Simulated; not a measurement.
**A run on Co₃W that went wrong**

Intended: Co₃W, r2SCAN, plane waves and PAW. The input:

```yaml
crystal:
  lattice:
    - [3.5668730067, 0.0, 0.0]
    - [0.0, 3.5668730067, 0.0]
    - [0.0, 0.0, 3.5668730067]
  atoms:
    - { symbol: Co, position: [0.5, 0.5, 0.0], spin: -0.53 }
    - { symbol: Co, position: [0.5, 0.0, 0.5], spin: -0.53 }
    - { symbol: Co, position: [0.0, 0.5, 0.5], spin: -0.53 }
    - { symbol: W, position: [0.0, 0.0, 0.0], spin: 0.2 }
basis:
  ecutwfc: 500
kpoints:
  mp_grid: { grid: [12, 12, 12] }
hamiltonian:
  xc: r2scan
scf:
  occupations: { method: fermi_dirac, width: 0.3 }
output:
  forces: true
  stress: true
  eigenvalues: true
  populations: true
magnetization:
  spin_polarized: true
```

Command:

```bash
dft run input.yaml --threads 1 --pin off --max-ram 2560MiB --backend cpu --events-out ev --progress --plain --runs-dir out
```

The program printed (HF is the Harris–Foulkes energy, dr2 the density residual in eV):

```text
k-points: 84 of 1728
PAW frozen core: Co, regenerated for the run's functional (the file was generated under x = pbe(κ = 0.804, μ = 0.2195), c = pbe(β = 0.0667))
PAW frozen core: W, regenerated for the run's functional (the file was generated under x = pbe(κ = 0.804, μ = 0.2195), c = pbe(β = 0.0667))
Initial density: superposition of atomic densities
Starting moments: Σ|m| = 1.79 μB on 4 of 4 sites
SCF iter   1: HF=-25789.759712 eV  Δρ=6.39e-2 (↑6.39e-2 ↓5.55e-2) dr2=3.75e0  dr2_τ=3.18e-2  dr2_m=1.25e-2  M=-1.206 μB ∫|m|=1.658 μB
spin=Collinear: Kerker preconditioning applied to the charge; magnetization (m = ρ↑ − ρ↓) channel mixes plain (no charge-response kernel on spin).
SCF iter   2: HF=-25788.745709 eV  Δρ=2.23e-2 (↑2.23e-2 ↓2.03e-2) dr2=8.99e-1  dr2_τ=2.65e-2  dr2_m=2.17e-3  M=-1.159 μB ∫|m|=1.710 μB  κ⁻¹=1.0e0(r=1)
SCF iter   3: HF=-25789.870025 eV  Δρ=1.97e-2 (↑1.97e-2 ↓1.87e-2) dr2=8.64e-1  dr2_τ=2.57e-3  dr2_m=3.91e-4  M=-1.120 μB ∫|m|=1.716 μB  κ⁻¹=1.6e-2(r=2)
SCF iter   4: HF=-25791.217372 eV  Δρ=1.46e-2 (↑1.46e-2 ↓1.41e-2) dr2=5.95e-1  dr2_τ=1.16e-3  dr2_m=1.22e-4  M=-1.069 μB ∫|m|=1.697 μB  κ⁻¹=9.2e-3(r=3)
   ...
SCF iter  22: HF=-25791.795018 eV  Δρ=5.13e-6 (↑5.13e-6 ↓1.79e-6) dr2=7.16e-9  dr2_τ=2.24e-10  dr2_m=3.85e-9  M=-0.857 μB ∫|m|=1.310 μB  κ⁻¹=3.0e-5(r=8)
SCF iter  23: HF=-25791.795018 eV  Δρ=2.87e-6 (↑1.30e-6 ↓2.87e-6) dr2=2.64e-9  dr2_τ=3.84e-11  dr2_m=8.47e-10  M=-0.856 μB ∫|m|=1.308 μB  κ⁻¹=1.1e-4(r=8)
SCF iter  24: F=-25791.795018 eV  HF=-25791.795018 eV  Δρ=5.64e-6 (↑1.31e-6 ↓5.64e-6) dr2=1.56e-8  dr2_τ=1.17e-10  dr2_m=2.66e-9  M=-0.857 μB ∫|m|=1.310 μB
SCF 1 converged in 24 iterations: F = -25791.795018 eV  dr2 = 1.56e-8
this state was not tested for a lower state beside it, because the mixer in use, unlike msr1, does not test its closes by its own steps (another_mixer; see scf.mixing.algorithm and scf.lower_state_search)
SCF converged after 24 iterations
Magnetization: -0.8568 μB (32.0716 up, 32.9284 down)
Absolute magnetization: 1.3107 μB (∫|ρ↑−ρ↓|, with the PAW one-centre terms)
Per-site moments (μB) at R_I (Å): [(-0.3550, 1.0403), (-0.3550, 1.0403), (-0.3550, 1.0403), (0.0752, 1.0403)]
Free energy (F): -25791.795018 eV
E sigma→0 (E₀):  -25791.242598 eV
Entropy (-TS):   -1.104839 eV (-276.210 meV/atom)
Fermi energy:    21.408714 eV
--- Forces (eV/Å), atoms counted from 1 ---
  atom   1  Co    -0.00000000    -0.00000000     0.00000000
  atom   2  Co    -0.00000000    -0.00000000    -0.00000000
  atom   3  Co     0.00000000     0.00000000     0.00000000
  atom   4  W     -0.00000000     0.00000000    -0.00000000
--- Stress (GPa, compression-positive) ---
        1.463614      -0.000000       0.000000
       -0.000000       1.463614       0.000000
        0.000000       0.000000       1.463614
  P = ⅓ Tr σ = 1.4636 GPa (14.636 kbar)
```

Problem. The run converged, but its numbers aren't those of the intended crystal and state. Why?

Solution. The fault is a smearing that washes the moments out. A wide smearing acts like a high electronic temperature and shrinks the moments. The cure is a narrower smearing.

Mended input, as a difference (which also takes the starting moments of the reference run):

```diff
 crystal:
   atoms:
-    - { symbol: Co, position: [0.5, 0.5, 0.0], spin: -0.53 }
-    - { symbol: Co, position: [0.5, 0.0, 0.5], spin: -0.53 }
-    - { symbol: Co, position: [0.0, 0.5, 0.5], spin: -0.53 }
-    - { symbol: W, position: [0.0, 0.0, 0.0], spin: 0.2 }
+    - { symbol: Co, position: [0.5, 0.5, 0.0], spin: -0.54 }
+    - { symbol: Co, position: [0.5, 0.0, 0.5], spin: -0.54 }
+    - { symbol: Co, position: [0.0, 0.5, 0.5], spin: -0.54 }
+    - { symbol: W, position: [0.0, 0.0, 0.0], spin: 0.21 }
 scf:
-  occupations: { method: fermi_dirac, width: 0.3 }
+  occupations: { method: gaussian, width: 0.1 }
```

With the mended input the run converges and gives a pressure of -0.55 GPa, no gap, site moments (μB) Co -0.48 (×3), W +0.18. The faulty run's energy lay 35.0 meV per atom higher. The faulty run also carried warnings: stability check not made.

The mended run took 2.5 min on 1 thread of Intel(R) Xeon(R) Processor @ 2.50GHz (Skylake/Cascade Lake) (shared host), peak memory 0.7 GiB.